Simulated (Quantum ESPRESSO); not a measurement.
## CrN: equation of state with PBEsol

Crystal: CrN.

```
Cr N
1.0
     2.67179    0.00000    0.00000
    -1.33589    2.31383    0.00000
     0.00000    0.00000    2.57894
Cr N
1 1
Direct
  0.66667 0.33333 0.50000
  0.33333 0.66667 0.00000
```

The cell comes from a database or a generator and needn't be the stable form of this composition.

```
Program             : Quantum ESPRESSO 7.5
Task                : equation of state
Functional          : PBEsol
Potentials or basis : GBRV 1.5 PBEsol
Cutoff              : 612 eV
Density cutoff      : 4898 eV
k mesh              : 11 × 11 × 10
Occupations         : fermi-dirac, width 0.05 eV
Spin                : collinear spin, ferromagnetic start
Starting moments    : [3.0, 0.0] μB
```

```json
{
 "Equilibrium volume": "7.81 Å³/atom",
 "Bulk modulus at fixed shape and positions": "392 GPa",
 "Pressure derivative of the bulk modulus": "4.4"
}
```

Energy against volume, from the lowest point:
| volume (Å³/atom) | energy (meV/atom) |
| --- | --- |
| 7.493 | 17.23 |
| 7.653 | 4.17 |
| 7.812 | 0.00 |
| 7.972 | 3.80 |
| 8.131 | 14.73 |
| 8.290 | 32.08 |
| 8.450 | 55.15 |

All runs of the series together: 2.8 min on 2 threads of Arm Neoverse V2, on a shared host.

Caveat: the cell was scaled at fixed shape and fractional positions, which overstates the stiffness of a crystal with free parameters, most of all of layers and chains.
